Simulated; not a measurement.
Crystal: MnAu4.

```
Au Mn
1.0
    -3.26528    3.26528    2.00106
     3.26528   -3.26528    2.00106
     3.26528    3.26528   -2.00106
Au Mn
4 1
Direct
  0.60154 0.20461 0.80616
  0.79539 0.60154 0.39693
  0.20461 0.39846 0.60307
  0.39846 0.79539 0.19384
  0.00000 0.00000 0.00000
```

The cell is a database's computed one.

* Program: an electronic-structure code
* Task: relaxation of cell and atoms
* Functional: revPBE
* Dispersion: D3(BJ)
* Potentials or basis: built-in PAW
* Cutoff: 420 eV (not typed: the program's choice for these potentials)
* k mesh: 8 × 8 × 8
* Occupations: fermi-dirac, width 0.05 eV
* Spin: collinear spin, ferromagnetic start
* Starting moments: [0.0, 0.0, 0.0, 0.0, 4.0] μB

At the start: volume 17.07 Å³/atom.

Problem. Where does the relaxation end?

Solution. It ends after 5 steps and the volume is 16.40 Å³/atom (-3.9 %); space group I4/m (No. 87, to 0.05 Å); moment 4.10 μB per cell.

Step by step:
| step | energy change (eV) | largest force (eV/Å) | volume (Å³) |
| --- | --- | --- | --- |
| 1 | 0.0000 | 0.0399 | 85.34 |
| 2 | -0.0604 | 0.0104 | 82.51 |
| 3 | -0.0622 | 0.0009 | 81.95 |
| 4 | -0.0622 | 0.0002 | 82.00 |
| 5 | -0.0606 | 0.0002 | 82.00 |

Final structure:
```
Au Mn
1.0
    -3.22223    3.22223    1.97433
     3.22223   -3.22223    1.97433
     3.22223    3.22223   -1.97433
Au Mn
4 1
Direct
  0.60143 0.20500 0.80643
  0.79500 0.60143 0.39643
  0.20500 0.39857 0.60357
  0.39857 0.79500 0.19357
  0.00000 0.00000 0.00000
```

Caveat: the plane-wave basis is chosen anew once the cell has moved, so the energies of steps on either side of that aren't comparable; the PAW data sets come from PBE, with cores solved anew for the run's functional, which leaves a small shift of forces and pressure.

Timing: the revPBE+D3(BJ) cell relaxation behind this (5 atoms in its input) took 2.1 min (wall time) on 2 threads of AMD EPYC 7R13 (Zen 3), with a peak memory of 0.85 GiB. The command was `dft run input.yaml --threads 2 --pin off --max-ram 5632MiB --backend cpu --events-out ev --progress --plain --runs-dir out`. The host was shared, so the time is rough. The program was a development build.
